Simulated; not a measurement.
Set up this calculation, as the native input.

```
Task                : single point
Functional          : PBEsol
Potentials or basis : built-in PAW
Cutoff              : 420 eV (not typed: the program's choice for these potentials)
k mesh              : 6 × 6 × 6
Occupations         : fermi-dirac, width 0.05 eV
Spin                : collinear spin, ferromagnetic start
Starting moments    : [0.0, 0.0, 0.0, 0.0, 2.0, 2.0] μB
```

Crystal: VSb2.

```
CELL_PARAMETERS angstrom
-3.27690 3.27690 2.81830
3.27690 -3.27690 2.81830
3.27690 3.27690 -2.81830
ATOMIC_POSITIONS crystal
Sb 0.84432 0.65568 0.50000
Sb 0.34432 0.84432 0.18864
Sb 0.15568 0.34432 0.50000
Sb 0.65568 0.15568 0.81136
V 0.75000 0.75000 0.00000
V 0.25000 0.25000 0.00000
```

These files were run (other wordings do the same):

input.yaml

```yaml
crystal:
  lattice:
    - [-3.2769, 3.2769, 2.8183]
    - [3.2769, -3.2769, 2.8183]
    - [3.2769, 3.2769, -2.8183]
  atoms:
    - { symbol: Sb, position: [0.84432, 0.65568, 0.5] }
    - { symbol: Sb, position: [0.34432, 0.84432, 0.18864] }
    - { symbol: Sb, position: [0.15568, 0.34432, 0.5] }
    - { symbol: Sb, position: [0.65568, 0.15568, 0.81136] }
    - { symbol: V, position: [0.75, 0.75, 0.0], spin: 2.0 }
    - { symbol: V, position: [0.25, 0.25, 0.0], spin: 2.0 }
hamiltonian:
  xc: pbesol
  pseudopotentials: { kind: paw }
magnetization:
  spin_polarized: true
kpoints:
  mp_grid: { grid: [6, 6, 6] }
scf:
  occupations: { method: fermi_dirac, width: 0.05 }
output:
  forces: true
  stress: true
  eigenvalues: true
```

Potentials or basis: built-in PAW.

Launch:

```bash
$ dft run input.yaml --threads 2 --pin off --max-ram 5632MiB --backend cpu --events-out ev --progress --plain --runs-dir out
```

It gave:

```yaml
Pressure: -3.5 GPa
Largest_force: 0.171 eV/Å
Band_gap_on_the_k_mesh: none (metal or under the smearing width)
Net_moment: 0.00 μB per cell
Absolute_moment: 0.00 μB per cell
```

Caveat: the PAW data sets come from PBE, with cores solved anew for the run's functional, which leaves a small shift of forces and pressure; the starting moments weren't kept.

It took 39 s on 2 threads of Arm Neoverse N1, with other jobs on the host, peak memory 0.61 GiB.
